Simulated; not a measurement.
## Calculated with an electronic-structure code: CuWO4, relaxation

The command:

```bash
dft run input.yaml --threads 2 --pin off --max-ram 4096MiB --backend cpu --events-out ev --progress --plain --runs-dir out
```

The input file (plane waves):

```yaml
crystal:
  lattice:
    - [4.60900584, 0.0, 0.0]
    - [0.01547498, 5.54154309, 0.0]
    - [0.28209105, -0.0448825, 5.04539]
  atoms:
    - { symbol: W, position: [0.0, 0.1867, 0.25], spin: 1.0 }
    - { symbol: W, position: [0.0, 0.8133, 0.75], spin: 1.0 }
    - { symbol: Cu, position: [0.5, 0.6701, 0.25], spin: 1.0 }
    - { symbol: Cu, position: [0.5, 0.3299, 0.75], spin: 1.0 }
    - { symbol: O, position: [0.253, 0.397, 0.3852] }
    - { symbol: O, position: [0.747, 0.397, 0.1148] }
    - { symbol: O, position: [0.747, 0.603, 0.6148] }
    - { symbol: O, position: [0.253, 0.603, 0.8852] }
    - { symbol: O, position: [0.226, 0.897, 0.4263] }
    - { symbol: O, position: [0.774, 0.897, 0.0737] }
    - { symbol: O, position: [0.774, 0.103, 0.5737] }
    - { symbol: O, position: [0.226, 0.103, 0.9263] }
  symmetry: { detect: false, time_reversal: true }
kpoints:
  mp_grid: { grid: [4, 3, 4], shift: [0.0, 0.5, 0.0] }
magnetization:
  spin_polarized: true
scf:
  occupations: { method: fermi_dirac }
  lower_state_search: "off"
hamiltonian:
  pseudopotentials: { kind: paw }
  xc: pbe
  hubbard:
    projectors: all-electron-ortho-atomic
    sites:
      - { species: Cu, l: d, u_eff: 3.78 }
      - { species: W, l: d, u_eff: 3.16 }
basis:
  ecutwfc: 420
  fft_grid_basis: typed
relax:
  max_steps: 80
output:
  forces: true
  stress: true
  eigenvalues: true
  bader: false
  populations: true
  elf: true
  write_potential: true
  volumetric_format: npy
  dos:
    e_range: [-12, 8]
    de: 0.05
    projected: { site_lists: { Cu: [Cu], O: [O], W: [W] } }
checkpoint:
  read: saved_state
```

Origin of the cell: a database entry, scaled a little.

The smearing width isn't typed, so it takes its default of 0.1 eV.

The saved state is a converged single point of the same cell, with its larger moments on Cu3 up, Cu4 down.

The program first moved the atoms by about 0.01 Å at random, to leave a saddle point that the symmetry would hold.

Steps:

```
step  ΔF (meV/atom)  max force component (eV/Å)  SCF iterations  step was
   1            0.0                       1.431              11  accepted
   2           -8.6                       0.344               6  accepted
   3           -9.1                       0.059               6  accepted
   4           -9.2                       0.022               9  accepted
   5           -9.2                       0.006               7  accepted
```

The starting structure.

Space group P-1 (No. 2); the run's cell has a = 4.609 Å, b = 5.542 Å, c = 5.053 Å, α = 90.50°, β = 86.80°, γ = 89.84°. Shortest distances: O–W 1.81 Å, Cu–O 1.95 Å, O–O 2.45 Å, Cu–Cu 3.14 Å, W–W 3.25 Å, Cu–W 3.41 Å.

The relaxed structure.

Space group P-1 (No. 2); the run's cell has a = 4.609 Å, b = 5.542 Å, c = 5.053 Å, α = 90.50°, β = 86.80°, γ = 89.84°. Shortest distances: O–W 1.79 Å, Cu–O 1.97 Å, O–O 2.44 Å, Cu–Cu 3.11 Å, W–W 3.24 Å, Cu–W 3.42 Å.

```xyz
12
Lattice="4.6090 0.0000 0.0000 0.0155 5.5415 0.0000 0.2821 -0.0449 5.0454" Properties=species:S:1:pos:R:3 pbc="T T T"
W     0.0729    1.0105    1.2654
W     0.2235    4.4912    3.7826
Cu    2.3875    3.6792    1.2647
Cu    2.5179    1.8226    3.7834
O     1.2836    2.1519    1.9139
O     3.4834    2.1657    0.6166
O     3.6218    3.3498    3.1342
O     1.4221    3.3361    4.4315
O     1.1551    4.9355    2.1459
O     3.6182    4.9562    0.3753
O     3.7503    0.5662    2.9021
O     1.2873    0.5456    4.6728
```

| Item | Value |
| --- | --- |
| Free energy lowered by | 9.2 meV/atom |
| Final pressure | 7.47 GPa |
| Relaxation steps listed | 5 |
| Site moments at the end (small spheres, which read low) | Cu3 +0.7, Cu4 -0.7 μB |
| Total moment | 0.00 μB |

Caveats: a starting moment was lost; no spin-orbit coupling, though heavy elements are present; the SCF threshold is looser than advised for a stress; the displaced walk ended near the symmetry of the start; the magnetic state was chosen at the start cell and may not be the lowest after relaxing; the program displaced the start to leave a saddle point.

The run took 2.6 min on 2 threads of Intel(R) Xeon(R) Platinum 8375C CPU @ 2.90GHz (Ice Lake), with other jobs on the host, peak memory 0.8 GiB, from a saved density.
